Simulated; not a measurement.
¹⁷O NMR of the central transition in Li4H3ClO3

Cell: a Materials Project structure (computed, not necessarily an observed phase).

Space group P2_1/m (No. 11); a = 5.5116, b = 7.5525, c = 6.3384 Å, β = 94.38°.

```
site  Wyckoff  site symmetry       x       y       z
 Li1       2e              m  0.9281  0.7500  0.0822
 Li3       2e              m  0.6095  0.7500  0.3317
 Li5       4f              1  0.3533  0.5155  0.1431
  H9       2e              m  0.1786  0.7500  0.3810
 H11       4f              1  0.1917  0.5358  0.7716
  Cl       2e              m  0.8218  0.7500  0.6824
 O17       2e              m  0.2517  0.7500  0.2459
 O19       4f              1  0.7106  0.5549  0.1530
```

One atom of each set is listed.

Level of theory: DFT, r2SCAN, plane waves and PAW, scalar-relativistic, 500 eV cutoff, Γ-centred 4×3×4 k-points, Fermi–Dirac smearing 0.02 eV.

¹⁷O has I = 5/2 and Q = -25.58 mb (Pyykkö 2018); at 35.2 T its Larmor frequency is ν₀ = 203.3 MHz. Only the quadrupole interaction is simulated: positions count from each site's isotropic chemical shift, and J coupling is left out, as are shift anisotropy and dipolar coupling, which fast spinning averages.

Problem. Give C_Q, η, the quadrupolar product P_Q = |C_Q|(1 + η²/3)^½, the second-order isotropic shift and the breadth of the pattern (fast magic-angle spinning) for each O site.

Solution. 

```tsv
site	first shell	C_Q (MHz)	η	P_Q (MHz)	δ_QIS (ppm)	breadth (kHz)
O17	1 H at 0.97 Å, 4 Li at 1.98–2.01 Å	-8.47	0.04	8.47	-10.4	4.60
O19	1 H at 0.97 Å, 4 Li at 1.96–1.99 Å	-8.23	0.07	8.24	-9.86	4.38
```

δ_QIS = −(ν_Q²/30ν₀²)[I(I+1) − 3/4](1 + η²/3) × 10⁶ ppm with ν_Q = 3|C_Q|/[2I(2I−1)]; it falls as 1/B₀² in ppm, and the breadth as 1/B₀ in kHz.

At O17 and O19 V_zz points along its shortest bond, to H (within 2°) in each case.

The largest force is 0.5 eV/Å, so the atoms aren't at the calculated equilibrium and relaxing them would move these values.

Time and hardware: the run behind this (22 atoms in its input) needed 67 s of wall time on one thread of Arm Neoverse V1. The command was `dft run input.yaml --threads 1 --pin off --max-ram 2560MiB --backend cpu --events-out ev --progress --plain --runs-dir out`. The host was shared, and the program was a development build.
